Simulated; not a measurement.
Here is a calculation.

input.yaml

```yaml
crystal:
  lattice:
    - [0.02466418, 1.74031518, 1.7688144]
    - [1.76939145, 0.00757973, 1.78589885]
    - [1.79126234, 1.77927053, -0.01429116]
  atoms:
    - { symbol: Fe, position: [0.0, 0.0, 0.0], spin: 2.2 }
hamiltonian:
  xc: pbe
  pseudopotentials: { kind: paw }
magnetization:
  spin_polarized: true
  initial_magnetization: 2.2
  spin_locking: { lock_magnetization: hard }
kpoints:
  mp_grid: { grid: [11, 11, 11] }
scf:
  occupations: { method: fermi_dirac, width: 0.05 }
  lower_state_search: "off"
output:
  forces: true
  stress: true
  eigenvalues: true
  write_density: true
  write_potential: true
  elf: true
  volumetric_format: npy
```

Potentials or basis: built-in PAW.

Run with:

```console
$ dft run input.yaml --threads 2 --pin off --max-ram 5632MiB --backend cpu --events-out ev --progress --plain --runs-dir out
```

Question: Predict the pressure.

Answer: 9.9 GPa.

Stress tensor (GPa, compression positive):
```
10.04  2.25  0.91
 2.25  7.42 -1.52
 0.91 -1.52 12.32
```

Caveat: the total moment is fixed, so each spin has its own Fermi level; the thresholds are loose for stress.

A run of the PBE single point behind this took 4.5 s of wall time on 2 threads of AMD EPYC 9B45 (Zen 5), with a peak memory of 0.52 GiB. The host was shared, so the time is rough. The program was a development build.
